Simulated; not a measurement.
**ZrO₂: pressure and gap against volume**

A database entry relaxed whole under r2SCAN (Pca2_1):

```yaml
crystal:
  lattice:
    - [5.28705, 0.00000, 0.00000]
    - [0.00000, 5.07226, 0.00000]
    - [0.00000, 0.00000, 5.09751]
  atoms:
    - { symbol: Zr, position: [0.96951, 0.73363, 0.75117] }
    - { symbol: Zr, position: [0.03049, 0.26637, 0.25117] }
    - { symbol: Zr, position: [0.46951, 0.26637, 0.75117] }
    - { symbol: Zr, position: [0.53049, 0.73363, 0.25117] }
    - { symbol: O, position: [0.63414, 0.93238, 0.89290] }
    - { symbol: O, position: [0.36586, 0.06762, 0.39290] }
    - { symbol: O, position: [0.13414, 0.06762, 0.89290] }
    - { symbol: O, position: [0.86586, 0.93238, 0.39290] }
    - { symbol: O, position: [0.77095, 0.46379, 0.99993] }
    - { symbol: O, position: [0.22905, 0.53621, 0.49993] }
    - { symbol: O, position: [0.27095, 0.53621, 0.99993] }
    - { symbol: O, position: [0.72905, 0.46379, 0.49993] }
```

The cell was scaled uniformly, its shape held, and the atoms relaxed at each volume with plane-wave PAW DFT (r2SCAN, 500 eV, 6×6×6 Γ-centred mesh, fermi-dirac occupations of width 0.020 eV; no spin, no spin-orbit coupling). One row is withheld.

```csv
volume (Å³/atom),energy over the lowest (meV/atom),pressure (GPa),gap over mesh and path (eV)
10.708,29.3,14.33,4.564
10.936,12.6,9.16,4.504
11.164,3.0,4.36,4.448
11.392,0.0,0.01,4.411
11.620,?,?,?
11.847,10.7,-7.12,4.376
12.075,22.7,-9.69,4.406
```

Problem. Fit the pressures of the other rows to the third-order Birch-Murnaghan form.

Solution. With f = [(V₀/V)^(2/3) − 1]/2 and P = 3B₀f(1 + 2f)^(5/2)[1 + 3(B₀′ − 4)f/2], least squares gives V₀ = 11.40 Å³ an atom, B₀ = 197 GPa and B₀′ = 5.2; the rows miss the fit by 0.19 GPa. The slope of the energies differs from these pressures by 0.30 GPa.

Problem. How does the gap move with volume?

Solution. It runs from 4.56 eV at the smallest volume to 4.41 eV at the largest, not along one parabola: a band edge changes its place in the zone on the way, so no one slope is given.

Problem. What does the withheld row hold?

Solution. The fit gives -3.65 GPa at 11.620 Å³; the run gave -3.84 GPa and 2.8 meV an atom. Its gap is 4.385 eV.

Caveats: the shape of the cell was held, so B₀ is an upper bound where the axes differ in stiffness; 0 K, fixed nuclei; the symmetry was kept, and this need not be the phase that is stable at 0 K; one mesh for all volumes; r2SCAN gaps lie as a rule under measured ones; pressure is positive in compression.

Cost: 8 timed runs behind this (inputs of 12 atoms) needed 67 s to 3.6 min of wall time each (median 2.9 min), on 4 threads of Intel Xeon Platinum 8488C (Sapphire Rapids). Launch command: `dft run input.yaml --threads 4 --pin off --max-ram 10240MiB --backend cpu --events-out ev --progress --plain --runs-dir out`. The hosts were shared, so the times are rough. The program was a development build.
